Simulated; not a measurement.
## SmZn: equation of state with PBE

Crystal: SmZn.

```
Sm Zn
1.0
     3.62200    0.00000    0.00000
     0.00000    3.62200    0.00000
     0.00000    0.00000    3.62200
Sm Zn
1 1
Direct
  0.00000 0.00000 0.00000
  0.50000 0.50000 0.50000
```

- Program: an electronic-structure code
- Task: equation of state
- Functional: PBE
- Potentials or basis: built-in PAW
- Cutoff: 420 eV
- Density cutoff: 1680 eV
- k mesh: 7 × 7 × 7
- Occupations: fermi-dirac, width 0.05 eV
- Spin: collinear spin, ferromagnetic start
- Starting moments: [5.0, 0.0] μB

```yaml
Equilibrium_volume: "25.68 Å³/atom (rough: see the caveat)"
Bulk_modulus: 36 GPa (rough)
```

Energy against volume, from the lowest point:
```
volume (Å³/atom)  energy (meV/atom)
          22.333              61.82
          22.808              43.55
          23.283              28.90
          23.758              17.51
          24.233               9.07
          24.709               3.33
          25.184               0.00
```

All runs of the series together: 56 s on 2 threads of Intel(R) Xeon(R) Processor @ 2.70GHz (shared host).

Caveat: the minimum lies near or beyond the end of the volumes run; without U or exact exchange the f levels are misplaced, which can close gaps and shift moments and volumes. The state reached can hang on the start; a lower one may exist.
